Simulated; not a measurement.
## Calculated gradients around a point defect for MgS with iodine replacing S

Defect: iodine replacing S, cell charge +1, 54 atoms; a supercell of MgS (rock salt type, Fm-3m) built from a structure deposited in the COD, with all atoms left at the host's positions.

Space group Fm-3m (No. 225); a = 15.6099 Å.

```csv
site,Wyckoff,site symmetry,x,y,z
Mg1,32f,.3m,0.3333,0.8333,0.8333
Mg2,24e,4m.m,0.5000,0.0000,0.8333
Mg6,48h,m.m2,0.8333,0.1667,0.0000
Mg27,4a,m-3m,0.0000,0.5000,0.5000
I,4b,m-3m,0.5000,0.0000,0.0000
S29,48i,m.m2,0.6667,0.1667,0.0000
S32,32f,.3m,0.8333,0.1667,0.1667
S42,24e,4m.m,0.0000,0.5000,0.3333
```

One atom of each set is listed; the run and its k-mesh use a cell of 54 atoms with edges of 11.04, 11.04, 11.04 Å.

Computed with an electronic-structure code: DFT, PBE, plane waves and PAW, scalar-relativistic, 420 eV cutoff, Γ-centred 2×2×2 k-points, Fermi–Dirac smearing 0.01 eV, cell charge +1.

V_zz is the principal component of the electric field gradient with the largest magnitude, η = (V_xx − V_yy)/V_zz and C_Q = eQV_zz/h.

Moments used: Q(127I) = -688.2 mb; Q(25Mg) = 199.4 mb; Q(33S) = -69.40 mb.

**Question.** What gradients do the nuclei at and around the defect feel?

**Answer.** The run is not spin-polarised.

```csv
site,atoms alike,distance (Å),to the next image (Å),V_zz (10²¹ V/m²),η,C_Q (MHz)
I,1,0.00,11.04,0.00,–,0
Mg2,6,2.60,9.38,0.45,0.00,2.17
S29,12,3.68,7.36,1.49,0.02,-2.51
Mg1,8,4.51,7.80,-0.004,0.00,-0.020
S42,6,5.20,8.23,0.14,0.00,-0.228
Mg6,12,5.82,5.82,-0.087,0.51,-0.419
S32,8,6.37,6.37,-0.38,0.00,0.635
Mg27,1,7.80,7.80,0.00,–,0
```

In the pure host every site is cubic and has no gradient, so all of these come from the defect and its images; values under about 0.05 can also be numerical noise.

The impurity has 6 Mg at 2.60 Å.

The defect repeats with the cell of 54 atoms, so it feels its images. Mg6, S32 and Mg27 lie about as near to a second image as to the first, so V_zz and η there (zeros too) aren't those beside a lone defect. A uniform background compensates the cell's charge. Without spin–orbit coupling the gradients at and beside I can be off by some per cent, at some sites by more. The neighbours have not yet relaxed around the defect (largest force 2.4 eV/Å), and relaxing can change the values around it severalfold.

Hardware: 1 thread of Arm Neoverse V1 (aarch64; 8 cores open to the job, memory cap 3.0 GiB, no GPU), a shared host with a load of 0.3 a core. Wall time 1.8 min, CPU time 1.8 min, peak memory 1.7 GiB.
